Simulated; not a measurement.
# Ge₃N₄ with one atom moved — electric field gradients

The cell is an entry of the Crystallography Open Database (COD), relaxed with PBE at fixed cell and then changed (atom 3 (Ge) moved by 0.15 Å).

```xyz
14
Lattice="0.0000 4.1546 4.1546 4.1546 0.0000 4.1546 4.1546 4.1546 0.0000" Properties=species:S:1:pos:R:3 pbc="T T T"
Ge    1.0386    1.0386    1.0386
Ge    1.0386    3.1159    3.1159
Ge    3.1565    3.1064    0.8945
Ge    3.1159    1.0386    3.1159
Ge    4.1546    4.1546    4.1546
Ge    6.2318    6.2318    6.2318
N     7.3386    7.3386    7.3386
N     3.0478    5.2613    5.2613
N     5.1251    5.1251    7.3386
N     5.2613    3.0478    5.2613
N     7.3386    5.1251    5.1251
N     3.0478    3.0478    3.0478
N     5.1251    7.3386    5.1251
N     5.2613    5.2613    3.0478
```

Atom numbers follow the list; atoms alike are taken as one site, whose name carries the number of the first.

Method: Kohn–Sham DFT, PBE, plane waves and PAW (field gradients read without the response of the frozen cores, which leaves them typically 4 to 6 % off), scalar-relativistic, 420 eV cutoff, Γ-centred 6×6×6 k-points, Fermi–Dirac smearing 0.02 eV.

C_Q = eQV_zz/h, which is 24.18 MHz for Q = 1 b and V_zz = 10²¹ V/m²; η = (V_xx − V_yy)/V_zz.

⁷³Ge: I = 9/2, Q = -196.0 mb; ¹⁴N: I = 1, Q = 20.44 mb. Q values from Pyykkö, Mol. Phys. 116, 1328 (2018).

```csv
site,atoms (order as listed),first shell,V_zz (10²¹ V/m²),η,C_Q (MHz)
Ge1,1,6 N at 2.01 Å,-0.85,0.07,4.04
Ge2,2,6 N at 2.01 Å,-0.84,0.10,3.99
Ge3,3,6 N at 1.87–2.16 Å,-2.06,0.44,9.76
Ge4,4,6 N at 2.01 Å,-0.86,0.11,4.08
Ge5,5,4 N at 1.92 Å,-0.74,0.57,3.51
Ge6,6,4 N at 1.92 Å,0.84,0.56,-4.00
N7,7,4 Ge at 1.87–2.01 Å,4.29,0.13,2.12
N8,8,4 Ge at 1.92–2.01 Å,3.88,0.20,1.92
N9,9,4 Ge at 1.92–2.01 Å,4.64,0.06,2.29
N10,10,4 Ge at 1.92–2.06 Å,4.10,0.18,2.03
N11,11,4 Ge at 1.92–2.02 Å,4.87,0.16,2.41
N12,12,4 Ge at 1.92–2.16 Å,4.56,0.24,2.25
N13,13,4 Ge at 1.92–2.01 Å,4.69,0.16,2.32
N14,14,4 Ge at 1.92–2.01 Å,4.08,0.08,2.02
```

At N8, N9, N10, N11, N12 and N14 V_zz points along its shortest bond, to Ge (within 4°) in each case. At Ge3 V_zz points along its shortest bond, to N (within 8°).

The atoms aren't relaxed after the move (largest force 3.6 eV/Å).

The run behind this (14 atoms in its input) took 77 s (wall time) on one thread of Intel Xeon 6975P-C (Granite Rapids), with a peak memory of 1 GiB. Command: `dft run input.yaml --threads 1 --pin off --max-ram 3072MiB --backend cpu --events-out ev --progress --plain --runs-dir out`. The host was shared with other jobs. The program was a development build.
